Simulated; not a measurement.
## Debugging a calculation of CuO

Someone meant to compute CuO with PBE, plane waves and PAW and wrote this input. Its settings were carried over from an input for a code that works in rydberg.

```yaml
crystal:
  lattice:
    - [1.990968, -2.15355, 0.0]
    - [1.990968, 2.15355, 0.0]
    - [0.0, 0.0, 5.155928]
  atoms:
    - { symbol: Cu, position: [0.0, 0.5, 0.0] }
    - { symbol: Cu, position: [0.5, 0.0, 0.5] }
    - { symbol: O, position: [0.5, 0.5, 0.25] }
    - { symbol: O, position: [0.5, 0.5, 0.75] }
basis:
  ecutwfc: 30
kpoints:
  mp_grid: { grid: [14, 14, 8] }
hamiltonian:
  xc: pbe
scf:
  occupations: { method: gaussian, width: 0.1 }
  max_iter: 97
output:
  forces: true
  stress: true
  eigenvalues: true
```

Command:

```bash
dft run input.yaml --threads 1 --pin off --max-ram 2560MiB --backend cpu --events-out ev --progress --plain --runs-dir out
```

The program printed:

```text
Error: inconsistent input (basis.ecutwfc, kpoints): the smallest per-k basis holds n_pw = 12 plane waves (k-point 4, counted from 0 among those solved) but the deck needs at least 26 band(s) per channel, and no run solves more bands than the smallest per-k basis has plane waves; raise basis.ecutwfc until the smallest per-k basis, which caps the automatic band count, holds at least 26 plane waves
```

**Question.** Which fault does the input hold?
A. Two atoms' positions swapped
B. A cutoff meant in rydberg typed as eV
C. Too few SCF iterations allowed
D. Starting moments far too small
E. A Hubbard U on a species that isn't in the cell

**Answer.** B. A bare number is read in eV; 1 Ry is 13.606 eV. The cure is a cutoff in eV, here the recommended one.

Mended input, as a difference (which also takes the iteration limit of the reference run):

```diff
 basis:
-  ecutwfc: 30
+  ecutwfc: 420
 scf:
-  max_iter: 97
```

With the mended input the run converges and gives a pressure of 1.41 GPa, no gap.

The mended run took 20 s on 1 thread of Arm Neoverse V1, with other jobs on the host, peak memory 0.5 GiB.

This form isn't the usual stable structure of the compound.